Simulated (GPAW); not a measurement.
# NaCNO (P1) in GPAW: single point with PBE

Aim: the single point of NaCNO with PBE.

All numbers are computed with GPAW 26.7.0; they aren't measurements. Logs are shortened: lines on timing, memory, paths and dates and some standing lists are left out, and cuts for length are marked. The log counts tension as positive stress, the text compression.

### 1 The cell of the first run

The typed cell holds 4 atoms: a = 6.467 Å, b = 6.467 Å, c = 6.016 Å, α = 117.57°, β = 117.57°, γ = 94.37°.

The cell comes from a database or a generator and needn't be the stable form of this composition.

### 2 Single point, PBE (atoms moved at random, drawn with an rms of 0.05 Å)

The input, run.py:

```python
from ase.dft.bandgap import bandgap
from ase.io import read, write
from ase.units import GPa
from gpaw import GPAW, PW

atoms = read('POSCAR')

calc = GPAW(mode=PW(800),
            xc='PBE',
            kpts={'size': (5, 5, 6), 'gamma': True},
            occupations={'name': 'fermi-dirac', 'width': 0.05},
            nbands=22,
            convergence={'density': 1e-05, 'energy': 1e-05},
            maxiter=150,
            txt='gpaw.txt')
atoms.calc = calc
energy = atoms.get_potential_energy()
forces = atoms.get_forces()
stress = atoms.get_stress()
calc.write('gs.gpw')
write('result.traj', atoms)
print(f'Energy: {energy:.6f} eV')
print('Forces (eV/A):')
print(forces.round(4))
print('Stress (GPa):', (stress / GPa).round(3))
print('Fermi level:', round(calc.get_fermi_level(), 4), 'eV')
print(f'Gap: {bandgap(calc)[0]:.4f} eV, direct: {bandgap(calc, direct=True)[0]:.4f} eV')
```

The input, POSCAR:

```
NaCNO
1.0
    4.3952153840     -4.7442731173      0.0000000000
    4.3952153840      4.7442731173      0.0000000000
   -4.0968447994      0.0000000000      4.4048647483
Na O N C
1 1 1 1
Direct
    0.0353650000      0.0443350000      0.5635670000
    0.1102110000      0.1038220000      0.2678740000
    0.8808810000      0.8791700000      0.7226790000
    0.9855520000      0.9906180000      0.9865120000
```

Potentials or basis: GPAW PAW data sets (gpaw-data 1.2.1), pw.

Run with:

```console
$ OMP_NUM_THREADS=1 python run.py
```

gpaw.txt:

```text
__  _  _
 | _ |_)|_||  |
 |__||  | ||/\| - 26.7.0

Input parameters:
  mode=PW(ecut=800.0),
  convergence={'density': 1e-05, 'energy': 1e-05},
  kpts=MonkhorstPack(size=(5, 5, 6), gamma=True),
  maxiter=150,
  nbands=22,
  occupations=Occupations(name='fermi-dirac', width=0.05),
  xc=XC(name='PBE')

Diagonalizing LCAO Hamiltonian
Converting LCAO to pw mode

                       C
                        N
       Na

            O

Atoms  # Å, Bohr magnetons
|   | symbol |         x |         y |        z |    initial magnetic moments |
|---|--------|-----------|-----------|----------|-----------------------------|
| 0 |     Na | -1.958548 |  0.042556 | 2.482436 | ( 0.0000,  0.0000,  0.0000) |
| 1 |      O | -0.156717 | -0.030311 | 1.179949 | ( 0.0000,  0.0000,  0.0000) |
| 2 |      N |  4.775100 | -0.008117 | 3.183303 | ( 0.0000,  0.0000,  0.0000) |
| 3 |      C |  4.644106 |  0.024034 | 4.345452 | ( 0.0000,  0.0000,  0.0000) |

Unit cell  # Å
| periodic |         x |         y |        z |  lengths |     angles |
|----------|-----------|-----------|----------|----------|------------|
|      yes |  4.395215 | -4.744273 | 0.000000 | 6.467306 | 117.570470 |
|      yes |  4.395215 |  4.744273 | 0.000000 | 6.467306 | 117.570470 |
|      yes | -4.096845 |  0.000000 | 4.404865 | 6.015561 |  94.374385 |

Number of symmetries: 1
Symmetry operations  # r_c * U_cc + t_c -> r_c
|   | kind |            matrix            |
|---|------|------------------------------|
| 0 |  E   |  1, 0, 0,  0, 1, 0,  0, 0, 1 |

BZ-sampling:
  Number of BZ points: 150
  Number of IBZ points: 76

  Monkhorst-Pack size: [5, 5, 6]
  Monkhorst-Pack shift: [0.0, 0.0, 0.08333333333333333]

K-points  # in reciprocal-cell coordinates
|     |                                coordinates |     weight |
|-----|--------------------------------------------|------------|
|   0 | (  0.00000000,   0.00000000,   0.00000000) | 0.00666667 |
|   1 | (  0.00000000,   0.00000000,   0.16666667) | 0.01333333 |
|   2 | (  0.00000000,   0.00000000,   0.33333333) | 0.01333333 |
|   3 | (  0.00000000,   0.00000000,   0.50000000) | 0.00666667 |
|   4 | (  0.00000000,   0.20000000,  -0.33333333) | 0.01333333 |
|   5 | (  0.00000000,   0.20000000,  -0.16666667) | 0.01333333 |
|   6 | (  0.00000000,   0.20000000,   0.00000000) | 0.01333333 |
|   7 | (  0.00000000,   0.20000000,   0.16666667) | 0.01333333 |
|   8 | (  0.00000000,   0.20000000,   0.33333333) | 0.01333333 |
|   9 | (  0.00000000,   0.20000000,   0.50000000) | 0.01333333 |
| ... |                                            |            |
|  75 | (  0.40000000,   0.40000000,   0.50000000) | 0.01333333 |

Plane wave coefficients: 9472
Cutoff: 800.0 eV

Spin-components: 1 (collinear spins)
Bands:           22
Projectors:      20
Spin-degeneracy: 2
Datatype:        complex128

Parallelization:
  kpt:    1
  domain: 1
  band:   1

Density:
  Valence electrons: 22.0
  Components: 1
  Grid points: [45 45 40]
  Charge: 0.0  # |e|

Potential:
  Grid points: [45 45 40]

species:
  Na:
    name:    Sodium
    Z:       11.0
    valence: 7
    core:    4
    charge:  0.0  # [|e|]
    compensation charges:
      type: gauss
      rc: 0.37  # [Å]
      lmax: 2
    cutoffs:
      filter: 2.17  # [Å]
      core: 2.59  # [Å]
    projectors
    | kind |    occ | energy [eV] | rcut [Å] |
    |------|--------|-------------|----------|
    |   3s |  1.000 |      -2.744 |    1.201 |
    |   2p |  6.000 |     -28.672 |    1.217 |
    |   3p |  0.000 |      -0.743 |    1.217 |
    |    s |        |      24.468 |    1.201 |
    |    d |        |       0.000 |    1.238 |

    Using partial waves for Na as LCAO basis

  O:
    name:    Oxygen
    Z:       8.0
    valence: 6
    core:    2
    charge:  0.0  # [|e|]
    compensation charges:
      type: gauss
      rc: 0.21  # [Å]
      lmax: 2
    cutoffs:
      filter: 1.17  # [Å]
      core: 0.83  # [Å]
    projectors
    | kind |    occ | energy [eV] | rcut [Å] |
    |------|--------|-------------|----------|
    |   2s |  2.000 |     -23.961 |    0.688 |
    |   2p |  4.000 |      -9.029 |    0.598 |
    |    s |        |       3.251 |    0.688 |
    |    p |        |      18.182 |    0.598 |
    |    d |        |       0.000 |    0.619 |

    Using partial waves for O as LCAO basis

  N:
    name:    Nitrogen
    Z:       7.0
    valence: 5
    core:    2
    charge:  0.0  # [|e|]
    compensation charges:
      type: gauss
      rc: 0.18  # [Å]
      lmax: 2
    cutoffs:
      filter: 1.11  # [Å]
      core: 0.96  # [Å]
    projectors
    | kind |    occ | energy [eV] | rcut [Å] |
    |------|--------|-------------|----------|
    |   2s |  2.000 |     -18.583 |    0.603 |
    |   2p |  3.000 |      -7.089 |    0.529 |
    |    s |        |       8.629 |    0.603 |
    |    p |        |      20.123 |    0.529 |
    |    d |        |       0.000 |    0.577 |

    Using partial waves for N as LCAO basis

  C:
    name:    Carbon
    Z:       6.0
    valence: 4
    core:    2
    charge:  0.0  # [|e|]
    compensation charges:
      type: gauss
      rc: 0.20  # [Å]
      lmax: 2
    cutoffs:
      filter: 1.14  # [Å]
      core: 1.14  # [Å]
    projectors
    | kind |    occ | energy [eV] | rcut [Å] |
    |------|--------|-------------|----------|
    |   2s |  2.000 |     -13.751 |    0.635 |
    |   2p |  2.000 |      -5.284 |    0.635 |
    |    s |        |      13.461 |    0.635 |
    |    p |        |      21.927 |    0.635 |
    |    d |        |       0.000 |    0.635 |

    Using partial waves for C as LCAO basis

Reference energy: -8968.812418  # eV

eigensolver:
  PPCG
  Converge bands: occupied
  niter=2

density mixing:
  MSR1-Mixer
  Pratt-step length: 0.05
  Maximum mixing coefficient: 0.75
  Old densities: 10
  SVD Regularization: 0.005
  Good broyden scale: 1.0
  Trust region scale: 1.0
  Backstep threshold: 4.0
  History deletion threshold: 6.0
  Fourier metric: weight=20.0, sigma=0.015

occupation numbers:
  Fermi-Dirac:
    width: 0.0500  # eV

poisson solver:
  ecut: 6400.0  # eV

xc functional:
  name: PBE with 2 nearest neighbor stencil

convergence criteria:
- Maximum integral of absolute [dens]ity change: 1e-05 electrons / valence electron
- Maximum [total energy] change in last 3 cyles: 1e-05 eV / valence electron
- Maximum integral of absolute [eigenst]ate change: 4e-08 eV^2 / valence electron
maximum number of iterations: 150

SCF iterations
|iter     | |      energy | eigst |  dens |
|---------|-|-------------|-------|-------|
|iter:   1| |  -30.313385 | +0.44 |       |
|iter:   2| |  -29.595774 | -1.34 | -0.83 |
|iter:   3| |  -26.949807 | -0.61 | -0.88 |
|iter:   4| |  -26.932511 | -2.34 | -1.40 |
|iter:   5| |  -26.938328 | -2.72 | -1.76 |
|iter:   6| |  -26.930779 | -3.06 | -2.11 |
|iter:   7| |  -26.930854 | -4.60 | -2.74 |
|iter:   8| |  -26.930865c| -5.53 | -3.22 |
|iter:   9| |  -26.930867c| -6.48 | -3.68 |
|iter:  10| |  -26.930867c| -7.48c| -4.18 |
|iter:  11| |  -26.930867c| -8.22c| -5.17c|

Converged in 11 steps
Energy contributions relative to reference atoms: (reference = -8968.812418)

Energy contributions:
  Kinetic:          30.779367
  Coulomb:         -32.020336
  Zero:              0.306660
  External:          0.000000
  Xc:              -25.996558
  Entropy:          -0.000000
  Spinorbit:         0.000000
  ----------------------------
  Free energy:     -26.930867
  Extrapolated:    -26.930867

dipole moment: (0.852035, 0.167015, 7.916624)  # |e|*Ang

Fermi level: -2.224
Eigenvalues  # (at kpt = [0.000, 0.000, 0.000])
| band index |      eig [eV] | occ [0-2] |
|------------|---------------|-----------|
|          0 |       -26.328 |     2.000 |
|        ... |               |           |
|          3 |       -23.880 |     2.000 |
|          4 |       -19.781 |     2.000 |
|          5 |       -10.043 |     2.000 |
|          6 |        -8.051 |     2.000 |
|          7 |        -7.916 |     2.000 |
|          8 |        -6.737 |     2.000 |
[... 8 lines left out ...]
|         17 |         5.394 |     0.000 |
|         18 |         5.465 |     0.000 |
|        ... |               |           |
|         21 |         6.165 |     0.000 |

Gap: 3.903 eV
Transition (v -> c):
  (s=0, k=48, n=10, [0.40, -0.40, 0.00]) -> (s=0, k=0, n=11, [0.00, 0.00, 0.00])
Direct/indirect transitions are different
Direct gap: 3.947 eV
Transition at: (s=0, k=0, n=10, [0.00, 0.00, 0.00])

Forces  # eV/Ang
|        x |        y |        z |
|----------|----------|----------|
|  0.39907 |  0.00421 | -0.27271 |  # Na   0
| -0.23751 |  0.28522 | -0.96236 |  # O    1
|  0.06748 |  0.17451 | -2.30279 |  # N    2
| -0.22917 | -0.46406 |  3.53819 |  # C    3

Stress tensor  # eV/Ang^3
|         x |         y |         z |
|-----------|-----------|-----------|
| -0.001448 | -0.000086 |  0.003610 |
| -0.000086 |  0.001674 | -0.000632 |
|  0.003610 | -0.000632 | -0.008833 |

# Writing to gs.gpw (mode='')
```

Wall time 2.8 min (1 thread of INTEL XEON PLATINUM 8581C at 2.30GHz (Emerald Rapids), shared host); peak memory 0.73 GiB.

What came out:

```
Free energy            : -26.9309 eV
Pressure               : 0.5 GPa
Largest force          : 3.576 eV/Å
Band gap on the k mesh : 3.90 eV, indirect (least direct gap 3.95 eV)
```

Forces on the atoms (eV/Å):
```
Na   0.399  0.004 -0.273
O   -0.238  0.285 -0.962
N    0.067  0.175 -2.303
C   -0.229 -0.464  3.538
```

Caveat: an odd mesh through Γ misses points on the zone boundary, where band edges often lie.
